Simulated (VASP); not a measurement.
CsH:

```
Cs H
1.0
     0.00000    3.18920    3.18920
     3.18920    0.00000    3.18920
     3.18920    3.18920    0.00000
Cs H
1 1
Direct
  0.00000 0.00000 0.00000
  0.50000 0.50000 0.50000
```

Program: VASP 6.6.1. Alike in all runs: task single point; potentials or basis VASP PAW PBE potentials, release 64 (Cs_sv, H); no spin polarisation; cell as given; cutoff (eV) 520; smearing gaussian 0.01 eV.

Task: Order these runs on this cell by their band gap on the k mesh, lowest first.
A. level HSE06; k mesh 4 × 4 × 4; exchange at q = 0 truncated; grid for exact exchange (PRECFOCK) Normal; screening parameter 0.2079 1/A; mesh quality coarse
B. level PBE; k mesh 6 × 6 × 6; mesh quality not flagged
C. level PBE-based screened hybrid; k mesh 4 × 4 × 4; exchange at q = 0 truncated; grid for exact exchange (PRECFOCK) Normal; screening parameter 0.1; share of exact exchange 0.4; mesh quality coarse

Result: B (2.31 eV), A (3.25 eV), C (4.38 eV).

Caveats: some runs use coarse meshes; spin-orbit coupling is left out, which moves the levels of the heavy elements.

A k mesh can miss the band edges.

Cost: 3 timed runs behind this (inputs of 2 atoms) needed 24 s to 8.3 min of wall time each, on one MPI rank of Intel Xeon Platinum 8175M (Skylake/Cascade Lake). Of these: PBE single point, 24 s; HSE06 single point, 6 min. The times give a sense of scale, and aren't a controlled comparison. The hosts were shared with other jobs.
